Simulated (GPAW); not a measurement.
Runs of GPAW 26.7.0 on LaBi. Symmetry: Fm-3m, No. 225, cubic system. Conventional cell: a = 6.565 Å, b = 6.565 Å, c = 6.565 Å, α = 90.00°, β = 90.00°, γ = 90.00°. Bi (site symmetry m-3m) is surrounded by 6 La at 3.28 Å. La (site symmetry m-3m) is surrounded by 6 Bi at 3.28 Å. 

| level | potentials or basis | older calculator (legacy_gpaw) | eigensolver | gap on the mesh (eV) | pressure (GPa) |
| --- | --- | --- | --- | --- | --- |
| LDA | the program's PAW data sets (release 1.2.1) made for this functional, pw | - | - | none | -1.5 |
| SCAN | GPAW PAW data sets (gpaw-data 1.2.1), pw | - | - | none | 1.3 |
| optB88-vdW | GPAW PAW data sets (gpaw-data 1.2.1), pw | yes | - | none | - |
| vdW-DF-cx | GPAW PAW data sets (gpaw-data 1.2.1), pw | - | - | none | - |
| TPSS | GPAW PAW data sets (gpaw-data 1.2.1), pw | - | davidson | none | (a) |
| vdW-DF2 | GPAW PAW data sets (gpaw-data 1.2.1), pw | - | - | none | - |
| r2SCAN | GPAW PAW data sets (gpaw-data 1.2.1), pw | - | - | none | 2.6 |

Alike in all rows: task single point; no spin polarisation; cell as given; k mesh 7 × 7 × 7; cutoff (eV) 800; smearing fermi-dirac 0.05 eV.

**Question.** Estimate the missing entries.

**Answer.** (a) 1.8.

Caveats: one-centre terms of the f shell are cut off; spin-orbit coupling is left out, which moves the levels of the heavy elements; the PAW data sets were made with another functional, which shifts forces and pressure a little (some runs).

A k mesh can miss the band edges, and the runs leave out spin-orbit coupling on Bi, La.

A gap of «none» marks a metal or a gap under the smearing width.

Runs at the PBE level aren't shown here.

Wall time of the runs with 2 atoms in the input: LDA single point, 36 s; vdW-DF-cx single point, 36 s; optB88-vdW single point, 40 s; vdW-DF2 single point, 42 s; SCAN single point, 2.2 min; TPSS single point, 2.4 min; r2SCAN single point, 3.1 min. They ran on one thread of Arm Neoverse V1. The times give a sense of scale, and aren't a controlled comparison. The hosts were shared, so the times are rough.
